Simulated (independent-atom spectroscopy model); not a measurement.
Calculated for a thin film: kinematic factor at the mean atomic weight, Rutherford cross section in the laboratory frame with L'Ecuyer screening, area = atoms × cross section. Energy loss, isotope splitting and nuclear resonances are left out, resolution is ideal, and atoms about as light as the ion give no peak. Conditions: 2 MeV ⁴He ions, scattering angle 170°.

**Question.** Which composition gives this spectrum?

| energy (keV) | relative intensity |
| --- | --- |
| 1194 | 9.5 |
| 1344 | 8.6 |
| 1736 | 100.0 |

In this model the signal per atom, relative to the largest, is 0.0954 for the peak at 1194, 0.172 for the peak at 1344, 1.00 for the peak at 1736.

A. Ca₂CdP₂
B. Ca₂CdP₃
C. CaCd₂P₂
D. Ca₂CdP₄

**Answer.** C. Assignments: 1194 P, 1344 Ca, 1736 Cd. Intensity over signal per atom gives P 9.5/0.0954 ≈ 100, Ca 8.6/0.172 ≈ 50, Cd 100.0/1.00 ≈ 100, in the ratio 2 : 1 : 2.
